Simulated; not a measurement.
# SiP2, a database entry at a rescaled volume

```
P Si
1.0
     5.74679    0.00000    0.00000
     0.00000    5.74679    0.00000
     0.00000    0.00000    5.74679
P Si
8 4
Direct
  0.39064 0.39064 0.39064
  0.10936 0.60936 0.89064
  0.89064 0.10936 0.60936
  0.60936 0.89064 0.10936
  0.60936 0.60936 0.60936
  0.89064 0.39064 0.10936
  0.10936 0.89064 0.39064
  0.39064 0.10936 0.89064
  0.00000 0.00000 0.00000
  0.50000 0.00000 0.50000
  0.50000 0.50000 0.00000
  0.00000 0.50000 0.50000
```

The numbers come from plane-wave PAW DFT: PBE, no spin polarisation, 420 eV, 6×6×6 Γ-centred k points, fermi-dirac occupations (width 0.1 eV). Nothing was relaxed.

Where is the largest force?

The largest is on P4 (and as large on other atoms): 0.08 eV/Å, components (-0.05, 0.05, -0.05). It makes 0° with the line to a nearest neighbour, P8 at 2.18 Å, pointing towards it.

Which element gives electrons and which takes them?

Bader charges in e: Si +1.56, P -0.78. In the mean Si gives up most and P takes most.

Metal or insulator?

It is a metal, with about 1.3 states/eV a cell as the mean within 0.25 eV of the Fermi level, mostly P p (73 %) and Si s (14 %).

Is it stable against the elements?

-0.14 eV an atom against the elements' usual phases (free molecules for gases, crystals otherwise, with no correction for O₂ or N₂), so it is bound against them; other compounds may still compete. Relaxing would lower it.

Is the cell too large or too small?

The pressure is -0.3 GPa (compression positive), so with the atoms held at these fractions the cell is close to zero pressure.

Origin: a database entry at a rescaled volume.

The run behind this (12 atoms in its input) took 2.5 min (wall time) on one thread (processor not recorded). The program was a development build.
